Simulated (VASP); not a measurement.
The system is NaFeO2.

```
Fe Na O
1.0
     1.50900    0.87122    5.33705
    -1.50900    0.87122    5.33705
     0.00000   -1.74245    5.33705
Fe Na O
1 1 2
Cartesian
  0.0000 0.0000 8.0056
  0.0000 0.0000 0.0000
  0.0000 0.0000 3.7604
  0.0000 0.0000 12.2508
```

The cell is a database's computed one.

Base run:

```yaml
Program: VASP 6.6.1
Functional: r2SCAN
Potentials_or_basis: VASP PAW PBE potentials, release 64 (Fe, Na_pv, O)
Cutoff: 520 eV
k_mesh: 7 × 7 × 7
Occupations: fermi-dirac, width 0.05 eV
Spin: collinear spin, ferromagnetic start
Starting_moments: "[3.0, 0.0, 0.0, 0.0] μB"
```

Its results: net moment 5.00 μB per cell.

Task: The run is repeated on the same cell with these changes: functional from r2SCAN to PW91. What comes out?

Result: Net moment 4.43 μB per cell.

Caveats: a cell with one magnetic atom can't hold antiferromagnetic order, which such compounds often take.

Wall time of the runs with 4 atoms in the input: PW91 band structure, 7.6 min; r2SCAN band structure, 24 min. They ran on one MPI rank of Intel Xeon Platinum 8559C (Emerald Rapids). This isn't a like-for-like benchmark. The hosts were shared with other jobs, which can slow a run.
